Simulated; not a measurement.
## Moment against volume in Gd (P63/mmc)

The reference geometry is a structure as deposited in COD; nothing is relaxed.

Common settings: r²SCAN, 9×9×5 k mesh, Fermi–Dirac smearing of 0.05 eV. PAW means the program on its default frozen-core files; LAPW is all-electron LAPW. Site moments are integrated in spheres about the atoms, whose radii differ between the methods.

The reference run was typed so:

```yaml
crystal:
  lattice:
    - [3.636, 0.0, 0.0]
    - [-1.818, 3.1488683682, 0.0]
    - [0.0, 0.0, 5.7826]
  atoms:
    - { symbol: Gd, position: [0.3333333333, 0.6666666667, 0.25], spin: 7.0 }
    - { symbol: Gd, position: [0.6666666667, 0.3333333333, 0.75], spin: 7.0 }
magnetization:
  spin_polarized: true
kpoints:
  mp_grid: { grid: [9, 9, 5] }
scf:
  occupations: { method: fermi_dirac, width: 0.05 }
hamiltonian:
  xc: r2scan
  pseudopotentials: { kind: paw }
output:
  forces: true
  stress: true
  eigenvalues: true
  populations: true
```

Command: `dft run input.yaml --threads 1 --pin off --max-ram 3072MiB --backend cpu --events-out ev --progress --plain --runs-dir out`

The input for «volume scaled by 1.1» by LAPW differs from it in these lines, output keys apart:

```diff
-    - [3.636, 0.0, 0.0]
-    - [-1.818, 3.1488683682, 0.0]
-    - [0.0, 0.0, 5.7826]
+    - [3.7533704998, 0.0, 0.0]
+    - [-1.8766852499, 3.2505142027, 0.0]
+    - [0.0, 0.0, 5.9692629956]
-  pseudopotentials: { kind: paw }
+  pseudopotentials: { kind: all_electron, lapw: { basis_error: 0.001 } }
```

The cell shown is scaled evenly to other volumes, and every spin-polarised run starts from the same moments.

The search for lower states is left at its default.

```tsv
V/V₀	Å³/atom	M PAW (μB/cell)	M LAPW (μB/cell)	largest site moment, PAW (μB)	P PAW (GPa)	P LAPW (GPa)	F − F(unpolarised), PAW (meV/atom)
0.72	23.83	15.68	–	7.48	20.9	–	-7919
0.8	26.48	15.79	–	7.53	12.8	–	-7999
0.85	28.14	15.83	–	7.55	9.0	–	-8029
0.9	29.79	15.84	15.84	7.56	5.8	5.8	-8046
0.95	31.45	15.87	–	7.57	3.1	–	-8050
1	33.10	15.88	15.88	7.58	0.9	0.9	–
1.05	34.76	15.89	15.89	7.59	-1.0	-1.0	-8030
1.1	36.41	15.91	15.91	7.60	-2.5	-2.5	-8008
1.18	39.06	15.93	15.93	7.61	-4.4	-4.3	-7961
```

The moments survive down to the smallest volume, V/V₀ = 0.72 at 21 GPa, where the largest is 7.48 μB.

Q: How fast does the largest site moment change with volume about V₀?

A: d ln m/d ln V ≈ ln(7.587/7.570)/ln(1.05/0.95) = 0.02. A value this small marks a localised or saturated moment.

Q: Fit a third-order Birch–Murnaghan equation to the PAW pressures of the magnetic runs between 0.85 and 1.11 V₀. What are the zero-pressure volume and bulk modulus?

A: V = 33.85 Å³/atom (1.022 V₀), B = 38 GPa, B′ = 2.9, with a worst miss of 0.02 GPa. Cell shape and inner coordinates are held, so these aren't the relaxed crystal's values unless symmetry fixes them.

The PAW files were made with PBE; the program remakes their cores once for the run's functional and then keeps them frozen. Without U a semilocal functional puts the f levels too near the Fermi level, which can change moments and the order of magnetic states; site and cell moments are spin moments. Under strong compression frozen cores are worth checking against an all-electron run. Spin–orbit coupling is left out although heavy atoms are present. In at least one run the program's final test of stability wasn't made or came to no verdict. With open f shells a run can end in a state that isn't the lowest. None of this fixes the real material's magnetic order: only patterns that fit the cell were computed, at zero temperature, with a functional that can overstate moments. Left out because it may lie on a higher state: LAPW, volume scaled by 0.72.

Time and hardware: 22 timed runs behind this (inputs of 2 atoms) took 27 s to 1.8 min of wall time each (median 61 s), on one thread of Arm Neoverse V1. The hosts were shared with other jobs. The program was a development build.
